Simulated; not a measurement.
Computed properties of SrWO4 (I4_1/a)

All numbers come from an electronic-structure code. No magnetic order and no zero-point or thermal motion.

The cell is SrWO4 (I4_1/a) from a database of computed structures; cell and atoms were relaxed with r2SCAN. Space group I4_1/a (No. 88), tetragonal; a = 5.431 Å, c = 11.935 Å in the conventional setting, 14.67 Å³ an atom. Sr has 8 O at 2.58–2.62 Å; W has 4 O at 1.79 Å; O has 1 W at 1.79 Å and 2 Sr at 2.58–2.62 Å.

```
Sr W O
1.0
    -2.71533    2.71533    5.96745
     2.71533   -2.71533    5.96745
     2.71533    2.71533   -5.96745
Sr W O
2 2 8
Direct
  0.75000 0.25000 0.50000
  0.00000 0.00000 0.00000
  0.25000 0.75000 0.50000
  0.50000 0.50000 0.00000
  0.44146 0.81767 0.09393
  0.56767 0.97373 0.87620
  0.09753 0.69146 0.12380
  0.72373 0.34753 0.90607
  0.02627 0.90247 0.59393
  0.65247 0.55854 0.37620
  0.18233 0.27627 0.62380
  0.30854 0.43233 0.40607
```

Relaxed lattice by functional, symmetry kept:
```json
{"functional": "PBE", "k mesh": "6×6×6", "a (Å)": "5.488", "c (Å)": "12.126", "volume (Å³/atom)": "15.21"}
{"functional": "r2SCAN", "k mesh": "6×6×6", "a (Å)": "5.431", "c (Å)": "11.935", "volume (Å³/atom)": "14.67"}
{"functional": "PBEsol", "k mesh": "6×6×6", "a (Å)": "5.405", "c (Å)": "11.838", "volume (Å³/atom)": "14.41"}
{"functional": "LDA", "k mesh": "6×6×6", "a (Å)": "5.338", "c (Å)": "11.580", "volume (Å³/atom)": "13.75"}
```

Gaps on the r2SCAN cell, each the least over its mesh and the special points:
```json
{"level": "LDA", "k mesh": "6×6×6", "gap (eV)": "4.43", "kind": "direct", "edges": "Γ", "least direct gap (eV)": "4.43", "rough cost": "60 core-seconds"}
{"level": "PBE", "k mesh": "6×6×6", "gap (eV)": "4.54", "kind": "direct", "edges": "Γ", "least direct gap (eV)": "4.54", "rough cost": "80 core-seconds"}
{"level": "PBE+SOC", "k mesh": "6×6×6", "gap (eV)": "4.50", "kind": "direct", "edges": "Γ", "least direct gap (eV)": "4.50", "rough cost": "7 core-minutes"}
{"level": "r2SCAN", "k mesh": "6×6×6", "gap (eV)": "4.97", "kind": "direct", "edges": "Γ", "least direct gap (eV)": "4.97", "rough cost": "2.1 core-minutes"}
```
PBE: smearing of 0.02 eV; the others have fixed occupations.
Wave cutoffs: 420 eV, 500 eV (r2SCAN).
Costs come from shared machines and give only the order; PBE's includes the band path. The runs had 4 threads of Intel(R) Xeon(R) Processor @ 2.50GHz (Skylake/Cascade Lake), with other jobs on the host.

r2SCAN gives a direct gap of 4.97 eV at Γ. Spin-orbit coupling changes the PBE gap by -0.05 eV, to 4.50 eV.

Spin-orbit coupling moves the least or the direct gap by up to 0.05 eV, so it can be left out where a tenth of an eV counts. Among these functionals the gap stays direct.

Only the levels marked +SOC include spin-orbit coupling.
